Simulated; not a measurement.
## LiZn: all-electron results

```
CELL_PARAMETERS angstrom
0.00000 3.11100 3.11100
3.11100 0.00000 3.11100
3.11100 3.11100 0.00000
ATOMIC_POSITIONS crystal
Li 0.50000 0.50000 0.50000
Li 0.75000 0.75000 0.75000
Zn 0.00000 0.00000 0.00000
Zn 0.25000 0.25000 0.25000
```

Atoms are numbered in the order listed.

Conventional cell: a = 6.222 Å, b = 6.222 Å, c = 6.222 Å, α = 90.00°, β = 90.00°, γ = 90.00°. Li (atom 1) has 4 Li at 2.69 Å and 4 Zn at 2.69 Å as nearest neighbours. Around Zn (atom 3) lie 4 Li at 2.69 Å and 4 Zn at 2.69 Å.

The cell is COD entry 1539532, as deposited and not checked against the literature; nothing was relaxed. It is an old determination, and later ones may differ.

Methods: DFT, PBE, all-electron LAPW, scalar-relativistic; DFT, PBE, PAW with the program's default frozen-core files, scalar-relativistic.

For LAPW: a Γ-centred 9×9×9 k mesh, Fermi–Dirac smearing of 0.08 eV, basis error target 0.5 meV/atom, no spin polarisation. PAW takes a cutoff of 420 eV at this cell. The runs share mesh, smearing and spin set-up. Values come from LAPW unless marked.

```
Pressure at this cell                                                                                                  : -1.17 GPa
Density of states at the Fermi level (0.2 eV bin)                                                                      : 1.33 states/eV per cell
Löwdin charges (with 1.23 e of the cell spilling out of the atomic basis, so their sizes and signs hang on that basis) : Li1 0.02, Zn3 0.59 e
Volume per atom                                                                                                        : 15.05 Å³
```

Question: Bader charges (from the PAW run): what does the calculation give?

Answer: Li1 +0.82, Zn3 -0.82 e.

Question: Give the computed value. Band gap.

Answer: none: bands cross the Fermi level, a metal.

Run times: of two timed runs behind this (inputs of 4 atoms), the shorter took 38 s of wall time and the longer 41 s, on one thread (processor not recorded). The program was a development build.
